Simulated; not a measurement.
A surface is cut from this relaxed crystal of GaN:

```cif
data_structure
_symmetry_space_group_name_H-M 'P6_3mc'
_symmetry_Int_Tables_number 186
_cell_length_a 3.1826
_cell_length_b 3.1826
_cell_length_c 5.1854
_cell_angle_alpha 90.000
_cell_angle_beta 90.000
_cell_angle_gamma 120.000
_cell_volume 45.49
loop_
_atom_site_label
_atom_site_type_symbol
_atom_site_symmetry_multiplicity
_atom_site_Wyckoff_symbol
_atom_site_fract_x
_atom_site_fract_y
_atom_site_fract_z
_atom_site_occupancy
Ga1 Ga 2 b 0.33333 0.66667 0.99919 1
N1 N 2 b 0.33333 0.66667 0.37581 1
```

Miller indices refer to the conventional cell of P6_3mc (No. 186), a = 3.183 Å, b = 3.183 Å, c = 5.185 Å, α = 90.00°, β = 90.00°, γ = 120.00°. The bulk's gap is 1.88 eV.

Consider the (101) slab of 20 planes, 11.1 Å thick with 15 Å of vacuum as cut; outer planes N (top) and Ga (bottom), all atoms relaxed.

These are results of DFT PBEsol, scalar-relativistic, plane waves, PAW, not measurements. Settings: cutoff 420 eV, Γ-centred mesh 9×5×1 on the computed 20-atom cell, Gaussian smearing of 0.05 eV; no spin polarisation. A dipole correction removes the field between periodic images along c.

This cut of an insulator is polar or leaves open shells, so the slab is metallic here; real surfaces compensate by reconstruction or adsorbates. The slab's middle planes relax by over 3 % too, so it holds no bulk-like region.

(1) Estimate the surface energy (mean of both faces).

(2) Predict the gap of the slab on the mesh.

(3) Predict the work function.

(4) Give the dipole of the slab along +c, per cell.

(5) The top two planes lie 0.406 Å apart in the bulk. How does relaxation change this?

Spin polarisation was left out, and a magnetic state may lie lower.

## Answers

(1) 3.62 J/m².

(2) None (metal or semimetal).

(3) 7.25 eV (top), 4.40 eV (bottom).

(4) -0.29 e·Å.

(5) The spacing becomes 0.617 Å (+52.2 %).

Wall-clock times, where recorded: PBEsol cell relaxation (4 atoms), 16 s on 4 threads of Intel Xeon Platinum 8259CL (Skylake/Cascade Lake); PBEsol single point (20 atoms), 2.7 min on 2 threads of AMD EPYC 7R43 (Zen 3); PBEsol relaxation (20 atoms), 13 min on 2 threads of AMD EPYC 7R43 (Zen 3). Launch command of the longest: `dft run input.yaml --threads 2 --pin off --max-ram 5120MiB --backend cpu --events-out ev --progress --plain --runs-dir out`. This isn't a like-for-like benchmark. The hosts were shared, so the times are rough. The program was a development build.
